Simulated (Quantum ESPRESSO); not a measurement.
Crystal: BiBrO.

```xyz
6
Lattice="3.9160 0.0000 0.0000 0.0000 3.9160 0.0000 0.0000 0.0000 8.0770" Properties=species:S:1:pos:R:3 pbc="T T T"
Bi    1.9580    0.0000    6.8331
Bi    0.0000    1.9580    1.2439
Br    1.9580    0.0000    2.8027
Br    0.0000    1.9580    5.2743
O     1.9580    1.9580    0.0000
O     0.0000    0.0000    0.0000
```

Base run:

| Quantity | Value |
| --- | --- |
| Program | Quantum ESPRESSO 7.5 |
| Functional | LDA |
| Potentials or basis | PseudoDojo 0.4.1 SR LDA standard |
| Cutoff | 1143 eV |
| Density cutoff | 4572 eV |
| k mesh | 7 × 7 × 4 |
| Occupations | fermi-dirac, width 0.05 eV |
| Spin | no spin polarisation |

Its results: band gap on the k mesh 2.05 eV, indirect (least direct gap 2.22 eV); pressure -2.3 GPa; largest force 0.186 eV/Å.

Question: The run is repeated on the same cell with these changes: functional from LDA to PBEsol; potentials or basis from PseudoDojo 0.4.1 SR LDA standard to PseudoDojo 0.4.1 SR PBEsol standard. What comes out?

Answer: Band gap on the k mesh 2.08 eV, indirect (least direct gap 2.27 eV); pressure 0.4 GPa; largest force 0.248 eV/Å.

Caveats: spin-orbit coupling is left out, which as a rule narrows the gap of such compounds by several tenths of an eV; some levels on the path didn't converge (some runs).

Wall times with 6 atoms in the input: LDA band structure, 6 min; PBEsol band structure, 6.1 min. They ran on 2 MPI ranks of Arm Neoverse V1. Each time covers all that its run computed. The hosts were shared with other jobs.
